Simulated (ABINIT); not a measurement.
# SrO (Fm-3m) in ABINIT: settings compared

Aim: see how the results for SrO move with the level of theory and the settings. Levels: BLYP, BP86, r2SCAN. Tasks: equation of state, band structure.

Program: ABINIT 10.8.3 (patched build). These are calculated values, not measurements. Logs are shortened: lines on timing, memory, paths and dates and some standing lists are left out, and cuts for length are marked. The log counts tension as positive stress, the text compression.

## Step 1: The crystal as given

It takes space group Fm-3m (No. 225, cubic). The conventional cell has a = 5.133 Å, b = 5.133 Å, c = 5.133 Å, α = 90.00°, β = 90.00°, γ = 90.00°. Sr (site symmetry m-3m) has 6 O at 2.57 Å as nearest neighbours. O (site symmetry m-3m) is surrounded by 6 Sr at 2.57 Å.

## Step 2: Equation of state, BLYP

Contents of run.abi:

```
# Datasets: one volume each
ndtset 7
getwfk -1
scalecart1 3*0.9795861087
scalecart2 3*0.9864848297
scalecart3 3*0.9932883884
scalecart4 3*1.0000000000
scalecart5 3*1.0066227096
scalecart6 3*1.0131594038
scalecart7 3*1.0196128224

# Pseudopotentials
pp_dirpath "./"
pseudos "Sr.GGA_PBE-JTH.xml, O.GGA_PBE-JTH.xml"

# Structure
acell 6.8583759662 6.8583759662 6.8583759662
rprim
     0.0000000000     0.7071067812     0.7071067812
     0.7071067812     0.0000000000     0.7071067812
     0.7071067812     0.7071067812     0.0000000000
ntypat 2
znucl 38 8
natom 2
typat 1 2
xred
     0.5000000000     0.5000000000     0.5000000000
     0.0000000000     0.0000000000     0.0000000000

# Plane-wave basis
ecut 23.0
pawecutdg 45.0

# k points
kptopt 1
ngkpt 9 9 9
nshiftk 1
shiftk 0.0 0.0 0.0

# Exchange and correlation
ixc -106131

# Bands and occupations
nband 12
occopt 3
tsmear 0.00183747

# SCF cycle
nstep 100
tolvrs 1.0e-9

# Output
iomode 3
prtwf 1
prtden 0
prteig 0
prtebands 0
```

Potentials or basis: JTH PAW PBE v2.0.

On the command line:

```bash
$ abinit run.abi > log 2>&1
```

run.abo:

```text
.Version 10.8.3 of ABINIT
 DATASET    1 : space group Fm -3 m (#225); Bravais cF (face-center cubic)
================================================================================
 Values of the parameters that define the memory need for DATASET  1.
     intxc =       0    ionmov =       0      iscf =      17    lmnmax =      18
     lnmax =       6     mgfft =      30  mpssoang =       3    mqgrid =    3001
     natom =       2  nloc_mem =       2    nspden =       1   nspinor =       1
    nsppol =       1      nsym =      48    n1xccc =       1    ntypat =       2
    occopt =       3   xclevel =       2
       mpw =        1147          nfft =       27000          nkpt =          35
 PAW method is used; the additional fine FFT grid is defined by:
   mgfftf=        45    nfftf =     91125
================================================================================
================================================================================
[... 71 lines left out ...]
 DATASET    7 : space group Fm -3 m (#225); Bravais cF (face-center cubic)
================================================================================
 Values of the parameters that define the memory need for DATASET  7.
     intxc =       0    ionmov =       0      iscf =      17    lmnmax =      18
     lnmax =       6     mgfft =      32  mpssoang =       3    mqgrid =    3001
     natom =       2  nloc_mem =       2    nspden =       1   nspinor =       1
    nsppol =       1      nsym =      48    n1xccc =       1    ntypat =       2
    occopt =       3   xclevel =       2
       mpw =        1299          nfft =       32768          nkpt =          35
 PAW method is used; the additional fine FFT grid is defined by:
   mgfftf=        45    nfftf =     91125
================================================================================
================================================================================

--------------------------------------------------------------------------------
------------- Echo of variables that govern the present computation ------------
--------------------------------------------------------------------------------
 -outvars: echo values of preprocessed input variables --------
            acell      6.8583759662E+00  6.8583759662E+00  6.8583759662E+00 Bohr
              amu      8.76200000E+01  1.59994000E+01
             ecut      2.30000000E+01 Hartree
           getwfk          -1
              ixc     -106131
           jdtset        1    2    3    4    5    6    7
         kptrlatt        9    0    0      0    9    0      0    0    9
          kptrlen1     6.04653284E+01
          kptrlen2     6.08911546E+01
          kptrlen3     6.13111069E+01
          kptrlen4     6.17253837E+01
          kptrlen5     6.21341730E+01
          kptrlen6     6.25376529E+01
          kptrlen7     6.29359927E+01
            natom           2
            nband          12
           ndtset           7
[... 75 lines left out ...]

================================================================================

 chkinp: Checking input parameters for consistency, jdtset=   1.

 chkinp: Checking input parameters for consistency, jdtset=   2.
[... 36 lines left out ...]
 getcut: wavevector=  0.0000  0.0000  0.0000  ngfft=  45  45  45
         ecut(hartree)=     45.000   => boxcut(ratio)=   2.16879

--- Pseudopotential description ------------------------------------------------
- pspini: atom type   1  psp file is ./Sr.GGA_PBE-JTH.xml
 Pseudopotential format is: paw10
 basis_size (lnmax)=  6 (lmn_size= 18), orbitals=   0   0   1   1   2   2
 Spheres core radius: rc_sph= 2.20669967
 Shapefunction is SIN type: shapef(r)=[sin(pi*r/rshp)/(pi*r/rshp)]**2
 Radius for shape functions =  1.70850426
 Compensation charge density is not taken into account in XC energy/potential

- pspini: atom type   2  psp file is ./O.GGA_PBE-JTH.xml
 Pseudopotential format is: paw10
 basis_size (lnmax)=  4 (lmn_size=  8), orbitals=   0   0   1   1
 Spheres core radius: rc_sph= 1.41465230
 Shapefunction is SIN type: shapef(r)=[sin(pi*r/rshp)/(pi*r/rshp)]**2
 Radius for shape functions =  1.20231231
 Compensation charge density is not taken into account in XC energy/potential

   4.46581426E+02                                ecore*ucvol(ha*bohr**3)
--------------------------------------------------------------------------------

[... 1230 lines left out ...]
-Cartesian components of stress tensor (GPa)         [Pressure=  4.2713E-01 GPa]
- sigma(1 1)= -4.27126094E-01  sigma(3 2)=  0.00000000E+00
- sigma(2 2)= -4.27126094E-01  sigma(3 1)=  0.00000000E+00
- sigma(3 3)= -4.27126094E-01  sigma(2 1)=  0.00000000E+00

== END DATASET(S) ==============================================================
================================================================================

 -outvars: echo values of variables after computation  --------
            acell      6.8583759662E+00  6.8583759662E+00  6.8583759662E+00 Bohr
           etotal1    -4.7312116662E+01
           etotal2    -4.7314005811E+01
           etotal3    -4.7315491206E+01
           etotal4    -4.7316606963E+01
           etotal5    -4.7317389849E+01
           etotal6    -4.7317876305E+01
           etotal7    -4.7318092199E+01
            fcart1    -0.0000000000E+00 -0.0000000000E+00 -0.0000000000E+00
                      -0.0000000000E+00 -0.0000000000E+00 -0.0000000000E+00
            fcart2    -0.0000000000E+00 -0.0000000000E+00 -0.0000000000E+00
                      -0.0000000000E+00 -0.0000000000E+00 -0.0000000000E+00
            fcart3    -0.0000000000E+00 -0.0000000000E+00 -0.0000000000E+00
                      -0.0000000000E+00 -0.0000000000E+00 -0.0000000000E+00
            fcart4    -0.0000000000E+00 -0.0000000000E+00 -0.0000000000E+00
                      -0.0000000000E+00 -0.0000000000E+00 -0.0000000000E+00
            fcart5    -0.0000000000E+00 -0.0000000000E+00 -0.0000000000E+00
                      -0.0000000000E+00 -0.0000000000E+00 -0.0000000000E+00
[... 38 lines left out ...]
                       0.0000000000E+00  0.0000000000E+00  0.0000000000E+00
           xangst1     2.5139118291E+00  2.5139118291E+00  2.5139118291E+00
                       0.0000000000E+00  0.0000000000E+00  0.0000000000E+00
           xangst2     2.5316160168E+00  2.5316160168E+00  2.5316160168E+00
                       0.0000000000E+00  0.0000000000E+00  0.0000000000E+00
           xangst3     2.5490759895E+00  2.5490759895E+00  2.5490759895E+00
                       0.0000000000E+00  0.0000000000E+00  0.0000000000E+00
           xangst4     2.5662999983E+00  2.5662999983E+00  2.5662999983E+00
                       0.0000000000E+00  0.0000000000E+00  0.0000000000E+00
           xangst5     2.5832958579E+00  2.5832958579E+00  2.5832958579E+00
                       0.0000000000E+00  0.0000000000E+00  0.0000000000E+00
           xangst6     2.6000709763E+00  2.6000709763E+00  2.6000709763E+00
                       0.0000000000E+00  0.0000000000E+00  0.0000000000E+00
           xangst7     2.6166323844E+00  2.6166323844E+00  2.6166323844E+00
                       0.0000000000E+00  0.0000000000E+00  0.0000000000E+00
             xred      5.0000000000E-01  5.0000000000E-01  5.0000000000E-01
                       0.0000000000E+00  0.0000000000E+00  0.0000000000E+00
 Calculation completed.
```

Wall time 2.1 min (1 thread of Arm Neoverse V1, shared host); peak memory 0.15 GiB.

What came out:

| Item | Value |
| --- | --- |
| Equilibrium volume | 18.04 Å³/atom (rough: see the caveat) |
| Bulk modulus | 81 GPa (rough) |

Energy against volume, from the lowest point:
```tsv
volume (Å³/atom)	energy (meV/atom)
15.887	81.30
16.225	55.60
16.563	35.39
16.901	20.21
17.239	9.56
17.577	2.94
17.915	0.00
```

Caveat: pressures at fixed basis lie under the slope of the energies; the minimum lies near or beyond the end of the volumes run; the PAW data sets were made with another functional, which shifts forces and pressure a little.

## Step 3: Band structure, BP86

Contents of run.abi:

```
ndtset 2

pp_dirpath "./"
pseudos "Sr.GGA_PBE-JTH.xml, O.GGA_PBE-JTH.xml"

acell 6.8583759662 6.8583759662 6.8583759662
rprim
     0.0000000000     0.7071067812     0.7071067812
     0.7071067812     0.0000000000     0.7071067812
     0.7071067812     0.7071067812     0.0000000000
ntypat 2
znucl 38 8
natom 2
typat 1 2
xred
     0.5000000000     0.5000000000     0.5000000000
     0.0000000000     0.0000000000     0.0000000000

ecut 625.861884 eV
pawecutdg 45.0

ixc -106132

occopt 3
tsmear 0.00183747

nstep 100

iomode 3
prtwf 0
prteig 0
prtebands 0
prtden1 1
prtvha1 1
prtvclmb1 1
prtpot1 1

kptopt1 1
ngkpt1 9 9 9
nshiftk1 1
shiftk1 0.0 0.0 0.0
nband1 12
tolvrs1 1.0e-9

iscf2 -2
getden2 1
nband2 16
nbdbuf2 2
tolwfr2 1.0e-12
kptopt2 -9
ndivsm2 6
prteig2 1
kptbounds2
     0.0000000000     0.0000000000     0.0000000000
     0.5000000000     0.0000000000     0.5000000000
     0.5000000000     0.2500000000     0.7500000000
     0.3750000000     0.3750000000     0.7500000000
     0.0000000000     0.0000000000     0.0000000000
     0.5000000000     0.5000000000     0.5000000000
     0.6250000000     0.2500000000     0.6250000000
     0.5000000000     0.2500000000     0.7500000000
     0.5000000000     0.5000000000     0.5000000000
     0.3750000000     0.3750000000     0.7500000000
```

Potentials or basis: JTH PAW PBE v2.0.

On the command line:

```bash
$ abinit run.abi > log 2>&1
```

It took 46 s on 1 thread of Arm Neoverse V1, shared host; peak memory 0.13 GiB.

Results (log left out):

* Free energy: -1288.1237 eV
* Pressure: 2.7 GPa
* Band gap on the k mesh: 3.39 eV, indirect (least direct gap 3.47 eV)
* Band gap along the path: 3.34 eV, indirect (least direct gap 3.41 eV)
* Valence electrons inside the program's atomic spheres: Sr 7.35; O 4.52

Levels at the corners of the path, in eV from the valence-band top:
| point | band 5 | band 6 | band 7 | band 8 | band 9 | band 10 | band 11 | band 12 |
| --- | --- | --- | --- | --- | --- | --- | --- | --- |
| Γ | -13.92 | 0.00 | 0.00 | 0.00 | 4.07 | 6.26 | 6.26 | 6.26 |
| X | -14.29 | -0.39 | -0.07 | -0.07 | 3.34 | 7.87 | 10.25 | 10.45 |
| W | -13.36 | -1.12 | -0.40 | -0.40 | 6.09 | 6.09 | 8.70 | 11.21 |
| K | -13.54 | -0.93 | -0.56 | -0.43 | 4.85 | 7.99 | 8.81 | 10.22 |
| Γ | -13.92 | 0.00 | 0.00 | 0.00 | 4.07 | 6.26 | 6.26 | 6.26 |
| L | -12.76 | -2.15 | -1.12 | -1.12 | 6.65 | 8.52 | 8.93 | 8.93 |
| U | -13.54 | -0.93 | -0.56 | -0.43 | 4.85 | 7.99 | 8.81 | 10.22 |
| W | -13.36 | -1.12 | -0.40 | -0.40 | 6.09 | 6.09 | 8.70 | 11.21 |
| L | -12.76 | -2.15 | -1.12 | -1.12 | 6.65 | 8.52 | 8.93 | 8.93 |
| K | -13.54 | -0.93 | -0.56 | -0.43 | 4.85 | 7.99 | 8.81 | 10.22 |

Caveat: the PAW data sets were made with another functional, which shifts forces and pressure a little.

## Step 4: Band structure, r2SCAN

run.abi, as its differences from that of step 3:

```diff
@@ -1,3 +1,5 @@
+# Datasets: ground state, then fixed potential
 ndtset 2
 
+# Pseudopotentials
 pp_dirpath "./"
@@ -5,7 +7,8 @@
 
-acell 6.8583759662 6.8583759662 6.8583759662
+# Structure
+acell 3*1.0
 rprim
-     0.0000000000     0.7071067812     0.7071067812
-     0.7071067812     0.0000000000     0.7071067812
-     0.7071067812     0.7071067812     0.0000000000
+     0.0000000000     4.8496041536     4.8496041536
+     4.8496041536     0.0000000000     4.8496041536
+     4.8496041536     4.8496041536     0.0000000000
 ntypat 2
@@ -18,7 +21,12 @@
 
-ecut 625.861884 eV
-pawecutdg 45.0
+# Plane-wave basis
+ecut 761.918815 eV
+pawecutdg 50.0
 
-ixc -106132
+# Exchange and correlation
+ixc -497498
+usekden 1
+pawxcdev 0
 
+# Bands and occupations
 occopt 3
@@ -26,4 +34,6 @@
 
+# SCF cycle
 nstep 100
 
+# Output
 iomode 3
@@ -33,6 +43,5 @@
 prtden1 1
-prtvha1 1
-prtvclmb1 1
-prtpot1 1
+prtkden1 1
 
+# Dataset 1
 kptopt1 1
@@ -42,6 +51,8 @@
 nband1 12
-tolvrs1 1.0e-9
+tolvrs1 1.0e-7
 
+# Dataset 2: bands along G-X-W-K-G-L-U-W-L-K
 iscf2 -2
 getden2 1
+getkden2 1
 nband2 16
@@ -50,3 +61,3 @@
 kptopt2 -9
-ndivsm2 6
+ndivsm2 5
 prteig2 1
```

Potentials or basis: JTH PAW PBE v2.0.

On the command line:

```bash
$ abinit run.abi > log 2>&1
```

run.abo:

```text
.Version 10.8.3 of ABINIT
 DATASET    1 : space group Fm -3 m (#225); Bravais cF (face-center cubic)
================================================================================
 Values of the parameters that define the memory need for DATASET  1.
     intxc =       0    ionmov =       0      iscf =      17    lmnmax =      18
     lnmax =       6     mgfft =      36  mpssoang =       3    mqgrid =    3001
     natom =       2  nloc_mem =       2    nspden =       1   nspinor =       1
    nsppol =       1      nsym =      48    n1xccc =       1    ntypat =       2
    occopt =       3   xclevel =       2
       mpw =        1627          nfft =       46656          nkpt =          35
 PAW method is used; the additional fine FFT grid is defined by:
   mgfftf=        45    nfftf =     91125
================================================================================
================================================================================

[... 1172 lines left out ...]
 kpt#  87, nband= 16, wtk=  1.00000, kpt=  0.3750  0.3750  0.7500 (reduced coord)
  -1.05906   -0.45148   -0.39752   -0.37775   -0.35923    0.12555    0.13870    0.14316
   0.35496    0.47355    0.51011    0.55896    0.59621    0.67151    0.70561    0.78236

== END DATASET(S) ==============================================================
================================================================================

 -outvars: echo values of variables after computation  --------
            acell      1.0000000000E+00  1.0000000000E+00  1.0000000000E+00 Bohr
           etotal1    -3.4780302021E+01
            fcart1    -0.0000000000E+00 -0.0000000000E+00 -0.0000000000E+00
                      -0.0000000000E+00 -0.0000000000E+00 -0.0000000000E+00
            rprim      0.0000000000E+00  4.8496041536E+00  4.8496041536E+00
                       4.8496041536E+00  0.0000000000E+00  4.8496041536E+00
                       4.8496041536E+00  4.8496041536E+00  0.0000000000E+00
           strten1    -3.6523255318E-05 -3.6523255318E-05 -3.6523255318E-05
                       0.0000000000E+00  0.0000000000E+00  0.0000000000E+00
           xangst      2.5662999982E+00  2.5662999982E+00  2.5662999982E+00
                       0.0000000000E+00  0.0000000000E+00  0.0000000000E+00
             xred      5.0000000000E-01  5.0000000000E-01  5.0000000000E-01
                       0.0000000000E+00  0.0000000000E+00  0.0000000000E+00
 Calculation completed.
```

It took 3.8 min on 1 thread of Arm Neoverse V1, shared host; peak memory 0.15 GiB.

What came out:

```
Free energy                                           : -946.4202 eV
Pressure                                              : 1.1 GPa
Band gap on the k mesh                                : 3.85 eV, indirect (least direct gap 3.93 eV)
Band gap along the path                               : 3.80 eV, indirect (least direct gap 3.87 eV)
Valence electrons inside the program's atomic spheres : Sr 7.35; O 4.53
```

Levels at the corners of the path, in eV from the valence-band top:
| point | band 5 | band 6 | band 7 | band 8 | band 9 | band 10 | band 11 | band 12 |
| --- | --- | --- | --- | --- | --- | --- | --- | --- |
| Γ | -14.34 | 0.00 | 0.00 | 0.00 | 4.71 | 6.86 | 6.86 | 6.86 |
| X | -14.71 | -0.39 | -0.07 | -0.07 | 3.80 | 8.62 | 11.05 | 11.11 |
| W | -13.90 | -1.10 | -0.40 | -0.40 | 6.61 | 6.61 | 9.44 | 11.87 |
| K | -14.10 | -0.91 | -0.55 | -0.43 | 5.33 | 8.56 | 9.55 | 10.88 |
| Γ | -14.34 | 0.00 | 0.00 | 0.00 | 4.71 | 6.86 | 6.86 | 6.86 |
| L | -13.36 | -2.10 | -1.11 | -1.11 | 7.18 | 9.08 | 9.59 | 9.59 |
| U | -14.10 | -0.91 | -0.55 | -0.43 | 5.33 | 8.56 | 9.55 | 10.88 |
| W | -13.90 | -1.10 | -0.40 | -0.40 | 6.61 | 6.61 | 9.44 | 11.87 |
| L | -13.36 | -2.10 | -1.11 | -1.11 | 7.18 | 9.08 | 9.59 | 9.59 |
| K | -14.10 | -0.91 | -0.55 | -0.43 | 5.33 | 8.56 | 9.55 | 10.88 |

Caveat: totals of a meta-GGA on PAW files have another zero than those of a GGA; the PAW data sets were made with another functional, which shifts forces and pressure a little.

## Step 5: The runs side by side

```csv
task,level,cutoff (eV),fine-grid cutoff,gap on the mesh (eV),pressure (GPa)
equation of state,BLYP,626,1224.51 eV,-,-
band structure,BP86,626,1224.51 eV,3.39,2.7
band structure,r2SCAN,762,1360.57 eV,3.85,1.1
```

Alike in all rows: potentials or basis JTH PAW PBE v2.0; no spin polarisation; cell as given; k mesh 9 × 9 × 9; smearing fermi-dirac 0.05 eV.

Caveats: the PAW data sets were made with another functional, which shifts forces and pressure a little; pressures at fixed basis lie under the slope of the energies (some runs); the minimum lies near or beyond the end of the volumes run (some runs); totals of a meta-GGA on PAW files have another zero than those of a GGA (some runs).

Total energies depend on the potentials used, so only differences within one code and one set of settings carry meaning.
